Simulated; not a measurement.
A plane-wave DFT run (scalar-relativistic PAW potentials unless the input names others): input and command.

```yaml
crystal:
  lattice:
    - [4.0851486094, 0.0, 0.0]
    - [0.0, 4.0851486094, 0.0]
    - [0.0, 0.0, 4.0851486094]
  atoms:
    - { symbol: Ba, position: [0.0, 0.0, 0.0] }
    - { symbol: Zn, position: [0.5, 0.5, 0.5] }
basis:
  ecutwfc: 420
kpoints:
  mp_grid: { grid: [10, 10, 10] }
hamiltonian:
  xc: pbe
  hubbard: { sites: [{ species: Zn, l: p, u_eff: 40.0 }] }
scf:
  occupations: { method: gaussian, width: 0.1 }
  max_iter: 50
output:
  forces: true
  eigenvalues: true
  stress: true
```

```bash
dft run input.yaml --threads 1 --pin off --max-ram 1331MiB --backend cpu --events-out ev --progress --plain --runs-dir out
```

Abridged log:
```
Ba: projections on atomic orbitals take those of the free atom [Kr 4d10] 5s2 5p6 6s2, of charge +0.00 (hamiltonian.pseudopotentials.projection_atoms); the dataset's partial waves leave at most 9.7e-6 of an orbital's norm unspanned inside its sphere
Zn: projections on atomic orbitals take those of the free atom [Ar] 3d10 4s2, of charge +0.00 (hamiltonian.pseudopotentials.projection_atoms); the dataset's partial waves leave at most 6.8e-7 of an orbital's norm unspanned inside its sphere
Zn: the file doesn't list 4p, so it is added from the neutral free atom; the dataset's partial waves leave at most 1.1e-4 of an orbital's norm unspanned inside its sphere
Pseudopotentials: kind: paw
Pseudopotential: Ba, paw, valence charge 10, recommended cutoff 420 eV (normal)
Pseudopotential: Zn, paw, valence charge 12, recommended cutoff 420 eV (normal)
Functional definition: PBE
Crystal: 2 atoms, lattice volume = 68.175 Å³
Basis set: ecut = 420 eV, 1357 PW (Γ), exchange–correlation on 60×60×60 points (8 copies of the dense FFT grid, shifted against one another)
Bands: 15, of which v1, the nominal top of the filled ones, is band 11 counted from 1 (10 counted from 0)
Symmetry: 48 space group operations
Space group: Pm-3m (ITA 221), of the structure as read, at distance tolerance 4.1e-5 Å
k-points: 56 of 1000
Initial density: superposition of atomic densities (chi_scale 0.1, normalization cell, long waves kept (reshape's long-wave potential 0.00 eV rms))
Initial wavefunctions: pseudopotential atomic-orbital guess
Functional: x = pbe(κ = 0.804, μ = 0.21951497), c = pbe(β = 0.06672455)
SCF iter   1: F=—  HF=-9262.608256 eV  |F-HF|=—  |Δ(HF+E_count)|=         —  Δρ=7.70e-2  dr2=7.08e0  ethr=3.10e-3  ⟨swp⟩=9.7  Hψ=7221  notcnv=0
SCF iter   2: F=—  HF=-9260.863322 eV  |F-HF|=—  |Δ(HF+E_count)|=    1.74e0  Δρ=3.82e-2  dr2=1.56e0  ethr=3.10e-3  ⟨swp⟩=4.9  Hψ=2988  notcnv=0  defer=4
SCF iter   3: F=—  HF=-9260.285280 eV  |F-HF|=—  |Δ(HF+E_count)|=   5.78e-1  Δρ=2.12e-2  dr2=7.87e-1  ethr=3.10e-3  ⟨swp⟩=4.1  Hψ=2479  notcnv=0  defer=4
SCF iter   4: F=—  HF=-9259.989445 eV  |F-HF|=—  |Δ(HF+E_count)|=   2.96e-1  Δρ=6.54e-3  dr2=4.37e-2  ethr=3.10e-3  ⟨swp⟩=4.9  Hψ=2568  notcnv=0  defer=4
SCF iter   5: F=—  HF=-9259.990226 eV  |F-HF|=—  |Δ(HF+E_count)|=   7.80e-4  Δρ=2.63e-3  dr2=4.50e-3  ethr=1.99e-4  ⟨swp⟩=3.4  Hψ=2162  notcnv=0  defer=4
SCF iter   6: F=—  HF=-9259.989839 eV  |F-HF|=—  |Δ(HF+E_count)|=   3.87e-4  Δρ=5.49e-4  dr2=1.21e-4  ethr=2.05e-5  ⟨swp⟩=2.8  Hψ=1750  notcnv=0  defer=4
SCF iter   7: F=—  HF=-9259.989890 eV  |F-HF|=—  |Δ(HF+E_count)|=   5.12e-5  Δρ=1.95e-4  dr2=1.85e-5  ethr=5.49e-7  ⟨swp⟩=3.2  Hψ=1689  notcnv=0  defer=4
SCF iter   8: F=—  HF=-9259.989889 eV  |F-HF|=—  |Δ(HF+E_count)|=   1.08e-6  Δρ=2.79e-5  dr2=3.68e-7  ethr=8.41e-8  ⟨swp⟩=2.8  Hψ=1554  notcnv=0  defer=4
SCF iter   9: F=-9259.989889 eV  HF=-9259.989889 eV  |F-HF|=9.04e-10  |Δ(HF+E_count)|=   2.81e-8  Δρ=2.93e-6  dr2=4.95e-9  ethr=4.55e-10  ⟨swp⟩=13.0  Hψ=7321  notcnv=0
SCF 1 converged in 9 iterations: F = -9259.989889 eV  dr2 = 4.95e-9
SCF converged after 9 iterations
Free energy (F): -9259.989889 eV
Harris-Foulkes:  -9259.989889 eV  (|F-HF|=9.04e-10)
Internal energy: -9259.987878 eV  (E = F + TS)
E sigma→0 (E₀):  -9259.988883 eV
Entropy (-TS):   -0.002011 eV (-1.006 meV/atom)
Fermi energy:    11.210561 eV
--- Forces (eV/Å), atoms counted from 1 ---
  atom   1  Ba     0.00000000     0.00000000     0.00000000
  atom   2  Zn     0.00000000     0.00000000     0.00000000
--- Stress (GPa, compression-positive) ---
       20.624687       0.000000       0.000000
        0.000000      20.624687       0.000000
        0.000000       0.000000      20.624687
  P = ⅓ Tr σ = 20.6247 GPa (206.247 kbar)
Occupation matrices written to <dir>
```

**Question.** What should be changed?

**Answer.** The fault is an enormous or negative U (hamiltonian.hubbard: not typed → {"sites": [{"species": "Zn", "l": "p", "u_eff": 40.0}]}, the first being the value of the sound run). Setting it back cures it. The run converged all the same, with an energy at zero smearing 4.5 eV/atom above the reference's (the Hamiltonian itself differs), pressure 20.62 GPa, largest force 0.000 eV/Å, no gap on the mesh, so convergence alone doesn't show that an input is right. A reference run from the same start on usual settings converged with pressure 0.22 GPa, largest force 0.000 eV/Å, no gap on the mesh.

Timing: 4 timed runs behind this took 1.9 to 10 s of wall time each, on one thread (processor not recorded). For example: PBE single point, 1.9 s. The program was a development build.
